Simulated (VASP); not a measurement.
# LuTe (Fm-3m) in VASP: notebook, part 2 of 2

VASP 6.6.1. Earlier steps stand in the parts before.

## 3. Single point, PBE

File run.py:

```python
from ase.calculators.vasp import Vasp
from ase.dft.bandgap import bandgap
from ase.io import read

atoms = read('POSCAR')
calc = Vasp(
    directory='calc',
    xc='pbe',
    pp='PBE',
    setups='materialsproject',
    prec='Accurate',
    encut=520,
    ediff=1e-06,
    ismear=0,
    sigma=0.02,
    lreal=False,
    lasph=True,
    nelm=80,
    algo='Normal',
    isif=2,
    lwave=False,
    lcharg=False,
    kpts=[8, 8, 8],
    gamma=True,
)
atoms.calc = calc

print('energy (eV):', atoms.get_potential_energy())
print('free energy (eV):', atoms.get_potential_energy(force_consistent=True))
print('forces (eV/A):')
print(atoms.get_forces())
print('stress (eV/A^3, Voigt):', atoms.get_stress())
print('Fermi level (eV):', calc.get_fermi_level())
gap, top, bottom = bandgap(calc)
print('band gap (eV):', gap, 'from (spin, k, band)', top, 'to', bottom)
```

File POSCAR:

```
LuTe
1.0
    0.0000000000      2.9805000000      2.9805000000
    2.9805000000      0.0000000000      2.9805000000
    2.9805000000      2.9805000000      0.0000000000
Lu Te
1 1
Direct
    0.0000000000      0.0000000000      0.0000000000
    0.5000000000      0.5000000000      0.5000000000
```

Potentials or basis: VASP PAW PBE potentials, release 64 (Lu_3, Te), 4f in core.

Started as:

```sh
$ python run.py
```

The program printed:

```text
energy (eV): -9.73069092
free energy (eV): -9.73103051
forces (eV/A):
[[-0.  0.  0.]
 [ 0. -0. -0.]]
stress (eV/A^3, Voigt): [-0.01929867 -0.01929867 -0.01929867 -0.         -0.         -0.        ]
Fermi level (eV): 7.23885601
band gap (eV): 0.0 from (spin, k, band) (None, None, None) to (None, None, None)
```

OUTCAR:

```text
ENCUT = 520.000000
   EDIFF = 1.00e-06
   GGA = PE
   PREC = Accurate
   ISIF = 2
   ISMEAR = 0
   NELM = 80
   LASPH = .TRUE.
   LREAL = .FALSE.

 ion  position               nearest neighbor table
   1  0.000  0.000  0.000-   2 2.98   2 2.98   2 2.98   2 2.98   2 2.98   2 2.98
   2  0.500  0.500  0.500-   1 2.98   1 2.98   1 2.98   1 2.98   1 2.98   1 2.98

  LATTYP: Found a face centered cubic cell.
 ALAT       =     5.9610000000

  Lattice vectors:

 A1 = (   0.0000000000,   2.9805000000,   2.9805000000)
 A2 = (   2.9805000000,   0.0000000000,   2.9805000000)
 A3 = (   2.9805000000,   2.9805000000,   0.0000000000)

Analysis of symmetry for initial positions (statically):
=====================================================================
 Subroutine PRICEL returns:
 Original cell was already a primitive cell.

 Routine SETGRP: Setting up the symmetry group for a
 face centered cubic supercell.

 Subroutine GETGRP returns: Found 48 space group operations
 (whereof 48 operations were pure point group operations)
 out of a pool of 48 trial point group operations.

The static configuration has the point symmetry O_h .

[... 175 lines left out ...]
      2     -20.8606      2.00000
      3     -20.8606      2.00000
      4      -6.5847      2.00000
      5       5.0100      2.00000
      6       5.0100      2.00000
      7       5.0100      2.00000
      8       7.0496      2.00000
      9       7.0496      2.00000
     10       7.0496      2.00000
     11       7.7843      0.00000
[... 379 lines left out ...]
 k-point    29 :      -0.2500    0.5000    0.2500
  band No.  band energies     occupation
      1     -20.9099      2.00000
      2     -20.9099      2.00000
      3     -20.8900      2.00000
      4      -5.2473      2.00000
      5       2.1621      2.00000
      6       2.1671      2.00000
      7       2.1671      2.00000
      8       8.2016      0.00000
      9       8.2242      0.00000
     10       8.2242      0.00000
     11      10.3868      0.00000

------------------------ aborting loop because EDIFF is reached ----------------------------------------

  FORCE on cell =-STRESS in cart. coord.  units (eV):
  Direction    XX          YY          ZZ          XY          YZ          ZX
  --------------------------------------------------------------------------------------
  -------------------------------------------------------------------------------------
  Total        1.0219378      1.0219378      1.0219378     -0.0000000     -0.0000000      0.0000000
  in kB       30.9198709     30.9198709     30.9198709     -0.0000000     -0.0000000      0.0000000
  external PRESSURE =      30.9198709 kB  Pullay stress =       0.0000000 kB

 VOLUME and BASIS-vectors are now :
 -----------------------------------------------------------------------------
  energy-cutoff  :      520.00
  volume of cell :       52.95
      direct lattice vectors                 reciprocal lattice vectors
     0.000000000  2.980500000  2.980500000    -0.167757088  0.167757088  0.167757088
     2.980500000  0.000000000  2.980500000     0.167757088 -0.167757088  0.167757088
     2.980500000  2.980500000  0.000000000     0.167757088  0.167757088 -0.167757088

 POSITION                                       TOTAL-FORCE (eV/Angst)
 -----------------------------------------------------------------------------------
      0.00000      0.00000      0.00000        -0.000000      0.000000      0.000000
      2.98050      2.98050      2.98050         0.000000     -0.000000     -0.000000
 -----------------------------------------------------------------------------------
    total drift:                                0.000000     -0.000000     -0.000000

  FREE ENERGIE OF THE ION-ELECTRON SYSTEM (eV)
  ---------------------------------------------------
  free  energy   TOTEN  =        -9.7310305053 eV

  energy  without entropy=       -9.7303513375  energy(sigma->0) =       -9.73069092
```

INCAR:

```text
ENCUT = 520.000000
SIGMA = 0.020000
EDIFF = 1.00e-06
ALGO = Normal
GGA = PE
PREC = Accurate
ISIF = 2
ISMEAR = 0
NELM = 80
LASPH = .TRUE.
LCHARG = .FALSE.
LWAVE = .FALSE.
LREAL = .FALSE.
```

It took 17 s on 1 thread of Intel Xeon Platinum 8488C (Sapphire Rapids), shared host; peak memory 0.18 GiB.

What came out:

| Item | Value |
| --- | --- |
| Free energy | -9.7310 eV |
| Pressure | 3.1 GPa |
| Band gap on the k mesh | none (metal or under the smearing width) |

Levels at points of the mesh, in eV from the Fermi level:
```
           k point  band 4  band 5  band 6  band 7  band 8  band 9  band 10  band 11
(0.00, 0.00, 0.00)  -13.82   -2.23   -2.23   -2.23   -0.19   -0.19    -0.19     0.55
(0.50, 0.00, 0.00)  -12.43   -7.11   -4.31   -4.31    1.50    2.01     2.17     2.17
(0.50, 0.50, 0.00)  -12.68   -5.64   -3.59   -3.59   -2.04    0.22     1.61     3.11
```

Spin-orbit coupling is left out, which matters for the levels of Lu, Te.

## 4. Single point, LDA

File INCAR:

```
PREC = Accurate ; ENCUT = 500
EDIFF = 1E-7 ; ISMEAR = 0
SIGMA = 0.05 ; LREAL = F
LASPH = T ; NELM = 100
ALGO = Normal ; ISIF = 2
LWAVE = F ; LCHARG = F
GGA = CA
```

File KPOINTS:

```
Automatic mesh
0
Gamma
  8 8 8
```

POSCAR is that of step 3.

Potentials or basis: VASP PAW PBE potentials, release 64 (Lu, Te).

Started as:

```sh
$ cat potpaw_PBE.64/Lu/POTCAR potpaw_PBE.64/Te/POTCAR > POTCAR
$ mpirun -np 1 vasp_std > vasp.out
```

Wall time 40 s (1 thread of AMD EPYC 7R43 (Zen 3), shared host); peak memory 0.14 GiB.

Results (log left out):

```
Free energy            : -11.2885 eV
Pressure               : -2.0 GPa
Band gap on the k mesh : none (metal or under the smearing width)
```

Levels at points of the mesh, in eV from the Fermi level:
```
           k point  band 14  band 15  band 16  band 17  band 18  band 19
(0.00, 0.00, 0.00)    -2.05    -2.05    -0.24    -0.24    -0.24     0.49
(0.50, 0.00, 0.00)    -4.29    -4.29     1.63     1.92     2.05     2.05
(0.50, 0.50, 0.00)    -3.43    -3.43    -2.04     0.22     1.52     2.96
```

Caveat: the PAW data sets were made with another functional, which shifts forces and pressure a little. The run has no spin-orbit coupling, so splittings on Lu, Te are missing.

## 5. The reference run

An earlier run on the cell as given: functional PBE; potentials or basis VASP PAW PBE potentials, release 64 (Lu, Te); cutoff 520 eV; k mesh 8 × 8 × 8; occupations fermi-dirac, width 0.05 eV; no spin polarisation.

* Pressure: 3.3 GPa
* Band gap on the k mesh: none (metal or under the smearing width)

## 6. Overview

```tsv
level	potentials or basis	cutoff (eV)	smearing	gap on the mesh (eV)	pressure (GPa)
PBE	VASP PAW PBE potentials, release 64 (Lu_3, Te), 4f in core	520	gaussian 0.02 eV	none	3.1
LDA	VASP PAW PBE potentials, release 64 (Lu, Te)	500	gaussian 0.05 eV	none	-2.0
PBE	VASP PAW PBE potentials, release 64 (Lu, Te)	520	fermi-dirac 0.05 eV	none	3.3
```

Alike in all rows: task single point; no spin polarisation; cell as given; k mesh 8 × 8 × 8.

Caveats: the PAW data sets were made with another functional, which shifts forces and pressure a little (some runs).

Total energies depend on the potentials used, so only differences within one code and one set of settings carry meaning.
